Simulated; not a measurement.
**Random displacements in ZrO₂**

All numbers below come from DFT PBE, scalar-relativistic, plane waves, PAW. Cutoff 420 eV, Γ-centred 6×6×4 k-points, Gaussian smearing of 0.05 eV. No spin polarisation. Energies are free energies at this smearing, counted from the undisturbed cell; pressure is positive in compression.

Reference structure (relaxed at this level; this form isn't the usual structure):

```yaml
crystal:
  lattice:
    - [3.62107, 0.00000, 0.00000]
    - [0.00000, 3.62107, 0.00000]
    - [0.00000, 0.00000, 5.28246]
  atoms:
    - { symbol: Zr, position: [0.00000, 0.00000, 0.00000] }
    - { symbol: Zr, position: [0.50000, 0.50000, 0.50000] }
    - { symbol: O, position: [0.00000, 0.50000, 0.19279] }
    - { symbol: O, position: [0.00000, 0.50000, 0.69279] }
    - { symbol: O, position: [0.50000, 0.00000, 0.30721] }
    - { symbol: O, position: [0.50000, 0.00000, 0.80721] }
```

The atoms are displaced (Å, in the unstrained cell):

| atom | ux | uy | uz |
| --- | --- | --- | --- |
| Zr1 | 0.090 | 0.094 | 0.198 |
| Zr2 | 0.035 | 0.048 | -0.190 |
| O3 | -0.087 | -0.070 | 0.046 |
| O4 | 0.439 | -0.052 | -0.155 |
| O5 | -0.388 | -0.115 | -0.116 |
| O6 | -0.090 | 0.094 | 0.216 |

Strain (Voigt, engineering shear): (0.1002, 0.0798, -0.0363, -0.0045, -0.0318, -0.0176).

(1) What are the energy change, the stress and the forces?

Answers

(1) ΔE = 647.5 meV/atom; stress (xx, yy, zz, yz, xz, xy; compression positive) (-17.78, -7.98, 15.45, -0.16, 5.76, 0.51) GPa; gap on the mesh 1.78 eV.
```tsv
atom	Fx (eV/Å)	Fy	Fz
Zr1	-0.83	-0.53	-4.75
Zr2	-0.92	-0.59	1.96
O3	-0.86	0.85	-0.83
O4	-2.69	0.13	1.14
O5	2.85	0.38	3.90
O6	2.44	-0.24	-1.43
```

Cost: 1 run of about 0.34 core-minutes, on Intel Xeon Platinum 8375C (Ice Lake) (shared hosts).